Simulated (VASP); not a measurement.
# Ge: equation of state with PBE

Crystal: Ge.

```
CELL_PARAMETERS angstrom
1.48805 -2.59469 0.00000
1.48805 2.59469 0.00000
0.00000 0.00000 4.72760
ATOMIC_POSITIONS crystal
Ge 0.33345 0.66655 0.25000
Ge 0.66655 0.33345 0.75000
```

This isn't the form of Ge at room conditions, which is diamond.

```
Program                : VASP 6.6.1
Task                   : equation of state
Functional             : PBE
Potentials or basis    : VASP PAW PBE potentials, release 64 (Ge_d)
Cutoff                 : 520 eV
k mesh                 : 10 × 10 × 6
Occupations            : fermi-dirac, width 0.05 eV
Spin                   : no spin polarisation
Further INCAR settings : ALGO = Normal; EDIFF = 1e-07; NBANDS = 21
```

```yaml
Equilibrium_volume: "19.35 Å³/atom (rough: see the caveat)"
Bulk_modulus_at_fixed_shape_and_positions: 67 GPa (rough)
```

Energy against volume, from the lowest point:
| volume (Å³/atom) | energy (meV/atom) |
| --- | --- |
| 17.158 | 63.82 |
| 17.523 | 42.72 |
| 17.888 | 26.37 |
| 18.253 | 14.32 |
| 18.618 | 6.15 |
| 18.984 | 1.48 |
| 19.349 | 0.00 |

All runs of the series together: 6.9 min on 1 thread of Intel(R) Xeon(R) Platinum 8488C (Sapphire Rapids) (shared host).

Caveat: the minimum lies near or beyond the end of the volumes run; the cell was scaled at fixed shape and fractional positions, which overstates the stiffness of a crystal with free parameters, most of all of layers and chains.
